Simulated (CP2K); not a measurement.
ThTe:

```
Th Te
1.0
     3.83800    0.00000    0.00000
     0.00000    3.83800    0.00000
     0.00000    0.00000    3.83800
Th Te
1 1
Direct
  0.50000 0.50000 0.50000
  0.00000 0.00000 0.00000
```

Base run:

```yaml
Program: CP2K 2026.2
Functional: optB88-vdW
Potentials_or_basis: GTH_POTENTIALS Th GTH-PBE-q12; POTENTIAL_UZH Te GTH-PBE-q6; DZVP-MOLOPT-SR-GTH, DZVP-MOLOPT-PBE-GTH basis
Density_cutoff: 9184 eV
k_mesh: 7 × 7 × 7
Occupations: fermi-dirac, width 0.05 eV
Spin: no spin polarisation
```

Its results: band gap on the k mesh none (metal or under the smearing width); pressure 3.4 GPa.

Question: The run is repeated on the same cell with these changes: functional from optB88-vdW to TPSS. What comes out?

Answer: Band gap on the k mesh none (metal or under the smearing width); pressure 2.4 GPa.

Caveats: the potentials were made for another functional, which shifts forces and pressure; spin-orbit coupling is left out, which moves the levels of the heavy elements; the basis of atomic orbitals isn't converged, which shifts pressures, moduli and gaps.

Wall-clock times with 2 atoms in the input: optB88-vdW single point, 77 s; TPSS single point, 2.5 min. They ran on 4 threads of Arm Neoverse N1. Launch command: `OMP_NUM_THREADS=4 cp2k.psmp -i thte_scf.inp -o thte_scf.out`. The times give a sense of scale, and aren't a controlled comparison. The hosts were shared with other jobs.
